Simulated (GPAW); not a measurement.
Set up this calculation in GPAW 26.7.0, as an ASE script.

```yaml
Task: optical spectrum
Functional: RPBE
Potentials_or_basis: the program's PAW data sets (release 1.2.1) made for this functional
Cutoff: 400 eV
Basis: pw
k_mesh: 6 × 6 × 6
Occupations: fermi-dirac, width 0.05 eV
Spin: no spin polarisation
Eta: 0.1 eV
Response_ecut: 50 eV
Scissors: 0 eV
Kernel: RPA
Maxiter: 150
Response_k_mesh: 14 × 14 × 14
Domega0: 0.05 eV
Omega2: 10 eV
Response_bands: 51
Directions: "[\"x\"]"
Intraband: yes
```

In2Pt (Damiaoite):

```xyz
3
Lattice="0.0000 3.1820 3.1820 3.1820 0.0000 3.1820 3.1820 3.1820 0.0000" Properties=species:S:1:pos:R:3 pbc="T T T"
Pt    0.0000    0.0000    0.0000
In    4.7730    4.7730    4.7730
In    1.5910    1.5910    1.5910
```

The input as run:

run.py

```python
from ase import Atoms
from ase.dft.bandgap import bandgap
from ase.io import write
from gpaw import GPAW, PW
from gpaw.response.df import DielectricFunction

atoms = Atoms(['Pt', 'In', 'In'],
              cell=[[0.0, 3.182, 3.182],
                    [3.182, 0.0, 3.182],
                    [3.182, 3.182, 0.0]],
              scaled_positions=[[0.0, 0.0, 0.0],
                                [0.75, 0.75, 0.75],
                                [0.25, 0.25, 0.25]],
              pbc=True)

calc = GPAW(mode=PW(400),
            xc='RPBE',
            kpts={'size': (6, 6, 6), 'gamma': True},
            occupations={'name': 'fermi-dirac', 'width': 0.05},
            nbands=35,
            convergence={'density': 1e-06},
            maxiter=150,
            txt='gpaw.txt')
atoms.calc = calc
energy = atoms.get_potential_energy()
calc.write('gs.gpw')
write('result.traj', atoms)
print(f'Energy: {energy:.6f} eV')
print('Fermi level:', round(calc.get_fermi_level(), 4), 'eV')
print(f'Gap: {bandgap(calc)[0]:.4f} eV, direct: {bandgap(calc, direct=True)[0]:.4f} eV')

dense = calc.fixed_density(kpts={'size': (14, 14, 14), 'gamma': True},
                           nbands=57, convergence={'bands': 51, 'eigenstates': 1e-7},
                           update_fermi_level=True, txt='dense.txt')
dense.write('dense.gpw', mode='all')

df = DielectricFunction('dense.gpw', frequencies={'type': 'nonlinear', 'domega0': 0.05, 'omega2': 10},
                        eta=0.1, ecut=50, nbands=51, rate='eta', txt='df.txt')
for direction in ['x']:
    df.get_dielectric_function(xc='RPA', direction=direction, filename=f'df_{direction}.csv')
```

Potentials or basis: the program's PAW data sets (release 1.2.1) made for this functional, pw.

Command:

```bash
$ OMP_NUM_THREADS=1 python run.py
```

It gave:

```yaml
Band_gap_on_the_k_mesh: none (metal or under the smearing width)
```

Caveat: the intraband term hangs on this k mesh; the long-wavelength limit can be off by several per cent where d states take part; independent-particle spectra lack excitons.

Wall time 3.7 min on 1 thread of Arm Neoverse V2, on a shared host, peak memory 0.5 GiB.
